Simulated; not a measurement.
**Stress against strain in Ir**

```
CELL_PARAMETERS angstrom
0.00000 1.91970 1.91970
1.91970 0.00000 1.91970
1.91970 1.91970 0.00000
ATOMIC_POSITIONS crystal
Ir 0.00000 0.00000 0.00000
```

The geometry is COD entry 9008470, unchecked; take it as a test cell.

No spin–orbit coupling, which matters for the heavy atoms here.

These are results of an electronic-structure code, DFT, PBE, all-electron LAPW, scalar-relativistic, not measurements.

The runs use a Γ-centred 15×15×15 k mesh, Fermi–Dirac smearing of 0.05 eV, basis error target 0.5 meV/atom, no spin polarisation.

The strain is applied along the Cartesian axes of the cell as listed (the other components stay zero). Fractional coordinates are held (clamped ions).

σ is the change of stress from the unstrained cell, whose pressure is 8.85 GPa (positive in compression); in σ tension is positive, so slopes are stress–strain coefficients at that pressure. In a metal the k mesh adds noise.

Only quantities that a quadratic follows smoothly over the whole series are listed; rougher ones are left out.

```
εxx = εyy  σzz (GPa)  σxx (GPa)
  -0.0300     -18.37     -32.80
  -0.0100      -5.50      -9.71
   0.0000       0.00       0.00
   0.0100       4.95       8.64
   0.0200       9.44      16.29
   0.0300      13.54      23.02
```

**Question.** Fit the series and read off the stiffness at zero strain.

**Answer.** Least-squares fits y = p0 + p1 x + p2 x² to the rows give σzz (GPa): p1 = 530, p2 = -2700; σxx (GPa): p1 = 928, p2 = -5400. So 2 C12 = 530 GPa and C11 + C12 = 928 GPa.

**Question.** One run, at εxx = εyy = -0.0200, is withheld. Predict its row.

**Answer.** The fits give -11.69, -20.75; the run gave -11.62, -20.60.

Run times: 7 timed runs behind this took 21 to 43 s of wall time each (median 37 s), on one thread of Arm Neoverse V1 or Arm Neoverse V2 (where recorded). Launch command of the longest: `dft run input.yaml --threads 1 --pin off --max-ram 3072MiB --backend cpu --events-out ev --progress --plain --runs-dir out`. Some hosts were shared with other jobs. The program was a development build.
